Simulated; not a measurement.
All numbers below come from an electronic-structure code, DFT PBE+D3(BJ), scalar-relativistic, plane waves, PAW. Settings: cutoff 420 eV, Γ-centred meshes spaced at most about 0.3 Å⁻¹ (2π included), Gaussian smearing. No spin polarisation.

Each guess is relaxed in cell and atoms at zero pressure, on a coarse mesh first where it starts far from rest and then on a converged one. The steps can't lower the symmetry of the start, but it can rise. Energies are static (0 K, no zero-point motion).

This guess for AgBr isn't its lowest structure:

```cif
data_structure
_symmetry_space_group_name_H-M 'P 1'
_symmetry_Int_Tables_number 1
_cell_length_a 4.3990
_cell_length_b 4.3990
_cell_length_c 7.1679
_cell_angle_alpha 90.000
_cell_angle_beta 90.000
_cell_angle_gamma 120.000
_cell_volume 120.12
loop_
_atom_site_label
_atom_site_type_symbol
_atom_site_fract_x
_atom_site_fract_y
_atom_site_fract_z
_atom_site_occupancy
Ag1 Ag 0.66667 0.33333 0.05426 1
Ag2 Ag 0.33333 0.66667 0.55426 1
Br1 Br 0.00000 0.00000 0.00000 1
Br2 Br 0.00000 0.00000 0.50000 1
```

**Question.** What does it relax into?

**Answer.** P6_3mc at 30.0 Å³/atom → P6_3/mmc at 23.5 Å³/atom. Conventional cell: a = 3.836 Å, c = 7.383 Å. Ag is surrounded by 6 Br at 2.88 Å; around Br lie 6 Ag at 2.88 Å.

```cif
data_structure
_symmetry_space_group_name_H-M 'P6_3/mmc'
_symmetry_Int_Tables_number 194
_cell_length_a 3.8356
_cell_length_b 3.8356
_cell_length_c 7.3828
_cell_angle_alpha 90.000
_cell_angle_beta 90.000
_cell_angle_gamma 120.000
_cell_volume 94.06
loop_
_atom_site_label
_atom_site_type_symbol
_atom_site_symmetry_multiplicity
_atom_site_Wyckoff_symbol
_atom_site_fract_x
_atom_site_fract_y
_atom_site_fract_z
_atom_site_occupancy
Ag1 Ag 2 c 0.66667 0.33333 0.75000 1
Br1 Br 2 a 0.00000 0.00000 0.50000 1
```

**Question.** Compare it with the lowest AgBr structure at this level.

**Answer.** It lies 57 meV/atom above the lowest of the 3 forms computed, a structure that the Crystallography Open Database (COD) lists, of the rock salt type. Space group Fm-3m (No. 225), cubic, a = 5.731 Å. Ag has 6 Br at 2.87 Å; Br is surrounded by 6 Ag at 2.87 Å. That form has 23.5 Å³/atom and a gap of 0.67 eV on its mesh; the guess's end has 0.57 eV. Counting Br atoms around Ag (those within 1.25 times the shortest such distance or 1.15 times the sum of covalent radii, 1.27 where that leaves under three), the guess's end and the lowest form both have Ag 6. Shaken at random and relaxed again, the guess's end falls into a cell with the nickel arsenide type, space group P6_3/mmc (No. 194), 50 meV/atom lower, so it is a saddle point or a shallow minimum.

Kohn–Sham gaps at this level usually fall short of measured ones. Some types were kept out of the candidates beforehand, so the set may lack a known form.
